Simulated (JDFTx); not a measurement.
Crystal: TiPd.

```xyz
2
Lattice="3.1800 0.0000 0.0000 0.0000 3.1800 0.0000 0.0000 0.0000 3.1800" Properties=species:S:1:pos:R:3 pbc="T T T"
Pd    0.0000    0.0000    0.0000
Ti    1.5900    1.5900    1.5900
```

- Program: JDFTx 1.7.0 (patched build)
- Task: single point
- Functional: PBE
- Potentials or basis: PseudoDojo-SR-PBE-0.5-standard with smoothed tails
- Cutoff: 1143 eV
- Density cutoff: 9143 eV
- k mesh: 8 × 8 × 8
- Occupations: fermi-dirac, width 0.05 eV
- Spin: no spin polarisation

On this cell: pressure -0.5 GPa; largest force zero by symmetry; band gap on the k mesh none (metal or under the smearing width).

The same run follows on a disturbed copy (atoms moved at random, drawn with an rms of 0.05 Å):

```
CELL_PARAMETERS angstrom
3.18000 0.00000 0.00000
0.00000 3.18000 0.00000
0.00000 0.00000 3.18000
ATOMIC_POSITIONS crystal
Pd 0.98753 0.00347 0.00229
Ti 0.51128 0.49984 0.50092
```

Problem. What changes?

Solution. The energy (extrapolated to zero smearing) moves by +4.6 meV/atom; pressure -0.3 GPa; largest force 0.241 eV/Å; band gap on the k mesh none (metal or under the smearing width).

Forces on the atoms (eV/Å):
```
Pd   0.237 -0.037 -0.014
Ti  -0.238  0.037  0.014
```

Stress tensor (GPa, compression positive):
```
-0.40 -0.03 -0.01
-0.03 -0.23  0.00
-0.01  0.00 -0.22
```

Caveats: this set's palladium file may shift the pressure by some GPa.

Of two timed runs behind this (PBE single point; inputs of 2 atoms), the shorter needed 2.7 min of wall time and the longer 14 min, on one thread of Arm Neoverse V1. Launch command: `jdftx -c 1 -i TiPd.in -o TiPd.out`. The hosts were shared with other jobs, which can slow a run.
